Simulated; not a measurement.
SrMg2Sb2 (started from an entry of an open crystallographic database), relaxed with r2SCAN. Space group P-3m1 (No. 164), trigonal; conventional cell a = 4.724 Å, c = 7.862 Å, 30.39 Å³ an atom. Sr has 6 Sb at 3.40 Å; Mg has 4 Sb at 2.87–2.90 Å; Sb has 4 Mg at 2.87–2.90 Å and 3 Sr at 3.40 Å.

The axes x, y and z are those of this cell:
```yaml
crystal:
  lattice:
    - [4.72402, 0.00000, 0.00000]
    - [-2.36201, 4.09112, 0.00000]
    - [0.00000, 0.00000, 7.86169]
  atoms:
    - { symbol: Sr, position: [0.00000, 0.00000, 0.00000] }
    - { symbol: Mg, position: [0.33333, 0.66667, 0.62741] }
    - { symbol: Mg, position: [0.66667, 0.33333, 0.37259] }
    - { symbol: Sb, position: [0.33333, 0.66667, 0.25808] }
    - { symbol: Sb, position: [0.66667, 0.33333, 0.74192] }
```

Unstrained: PBE gives an indirect gap of 0.989 eV, from Γ to M; the least direct gap is 1.575 eV at Γ. r2SCAN gives an indirect gap of 1.357 eV, from Γ to M; the least direct gap is 2.120 eV at Γ. The HSE06 gap is indirect, 1.509 eV (Γ to M), below the direct gap of 2.186 eV at Γ. Meshes: PBE 6×6×4, r2SCAN 6×6×4, HSE06 6×6×2. Strains are changes of length per length, and xy shears are angles. After each strain the atoms were relaxed again with r2SCAN within the symmetry that the strain leaves, so tilts or polar shifts that break it weren't tested; points keep the names that they have in the unstrained zone. The values are computed, spin-unpolarised, and not measurements.

Question: Apply isotropic -0.43 % on every length. How far does the gap move, against the unstrained cell?

Answer: PBE: the gap goes from 0.989 to 0.979 eV (-0.010 eV). r2SCAN: the gap goes from 1.357 to 1.347 eV (-0.010 eV). HSE06: the gap goes from 1.509 to 1.499 eV (-0.010 eV). The r2SCAN energy rises by 0.7 meV an atom.

Question: Estimate what uniaxial -1.3 % along z, other directions held does to the gap.

Answer: PBE: the gap goes from 0.989 to 0.913 eV (-0.076 eV); with r2SCAN the top three valence levels at Γ, grouped 2+1 from the top over 8 meV, become 1+2 over 65 meV. r2SCAN: the gap goes from 1.357 to 1.273 eV (-0.084 eV). HSE06: the gap goes from 1.509 to 1.429 eV (-0.080 eV). The r2SCAN energy rises by 1.2 meV an atom.

Question: Estimate what xy shear, engineering strain (angle) -5.04 % does to the gap.

Answer: PBE: the gap goes from 0.989 to 0.668 eV (-0.321 eV); with r2SCAN the top three valence levels at Γ, grouped 2+1 from the top over 8 meV, become 1+1+1 over 269 meV. r2SCAN: the gap goes from 1.357 to 1.024 eV (-0.333 eV). HSE06: the gap goes from 1.509 to 1.173 eV (-0.336 eV). The r2SCAN energy rises by 6.9 meV an atom.

Spin-orbit coupling is left out, which matters wherever the heavy atoms make up the band edges.

The meshes of the hybrids are coarse, so their gaps aren't converged to the digits shown.

The splittings at Γ are without spin-orbit coupling, which exceeds them in such compounds, regroups them and changes the shifts of the gap.

Wall-clock times with 5 atoms in the input: PBE single point (4 runs), 2.6 to 6.8 s each; r2SCAN single point (4 runs), 5.3 to 16 s each; HSE06 single point (4 runs), 88 s to 2.7 min each. They ran on 4 threads of Arm Neoverse V2. Launch command: `dft run input.yaml --threads 4 --pin off --max-ram 4608MiB --backend cpu --events-out ev --progress --plain --runs-dir out`. Each time covers all that its run computed. The hosts were shared, so the times are rough. The program was a development build.
